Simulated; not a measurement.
Method: DFT PBE, scalar-relativistic, plane waves, PAW. Settings: cutoff 420 eV, Γ-centred meshes spaced at most about 0.3 Å⁻¹, and about 0.25 Å⁻¹ or finer for metals (2π included), Gaussian smearing. No spin polarisation.

Temperature and zero-point effects are left out.

Two relaxed structures of LaSiRu:

A.

```cif
data_structure
_symmetry_space_group_name_H-M 'P4/nmm:1'
_symmetry_Int_Tables_number 129
_cell_length_a 4.2538
_cell_length_b 4.2538
_cell_length_c 7.1826
_cell_angle_alpha 90.000
_cell_angle_beta 90.000
_cell_angle_gamma 90.000
_cell_volume 129.97
loop_
_atom_site_label
_atom_site_type_symbol
_atom_site_symmetry_multiplicity
_atom_site_Wyckoff_symbol
_atom_site_fract_x
_atom_site_fract_y
_atom_site_fract_z
_atom_site_occupancy
La1 La 2 c 0.00000 0.50000 0.31556 1
Si1 Si 2 c 0.00000 0.50000 0.83437 1
Ru1 Ru 2 a 0.00000 0.00000 0.00000 1
```

B.

```cif
data_structure
_symmetry_space_group_name_H-M 'P6_3/mmc'
_symmetry_Int_Tables_number 194
_cell_length_a 4.1357
_cell_length_b 4.1357
_cell_length_c 8.7980
_cell_angle_alpha 90.000
_cell_angle_beta 90.000
_cell_angle_gamma 120.000
_cell_volume 130.32
loop_
_atom_site_label
_atom_site_type_symbol
_atom_site_symmetry_multiplicity
_atom_site_Wyckoff_symbol
_atom_site_fract_x
_atom_site_fract_y
_atom_site_fract_z
_atom_site_occupancy
La1 La 2 a 0.00000 0.00000 0.00000 1
Si1 Si 2 d 0.33333 0.66667 0.75000 1
Ru1 Ru 2 c 0.33333 0.66667 0.25000 1
```

Question: Which form is favoured at zero pressure, and by what margin per atom?

Answer: A is lower, by 141 meV/atom. A has space group P4/nmm (No. 129), 21.7 Å³/atom and no gap on its mesh; B has space group P6_3/mmc (No. 194), 21.7 Å³/atom and no gap. Counting Si atoms around La and Ru (those within 1.25 times the shortest such distance or 1.15 times the sum of covalent radii), A has La 6, Ru 4 and B has La 6, Ru 3. In A, La is surrounded by 4 Ru at 3.11 Å, 4 Si at 3.19 Å, 1 Si at 3.46 Å, 1 Si at 3.73 Å, 4 La at 4.01 Å and 4 La at 4.25 Å; Si has 4 Ru at 2.44 Å, 4 La at 3.19 Å and 1 La at 3.46 Å; around Ru lie 4 Si at 2.44 Å, 4 Ru at 3.01 Å and 4 La at 3.11 Å. In B, La is surrounded by 6 Ru at 3.25 Å, 6 Si at 3.25 Å, 6 La at 4.14 Å and 2 La at 4.40 Å; Si has 3 Ru at 2.39 Å and 6 La at 3.25 Å; around Ru lie 3 Si at 2.39 Å and 6 La at 3.25 Å. Origin: A, reached from a Materials Project cell; B, invented.

Cells relaxed within their symmetry can be saddle points.
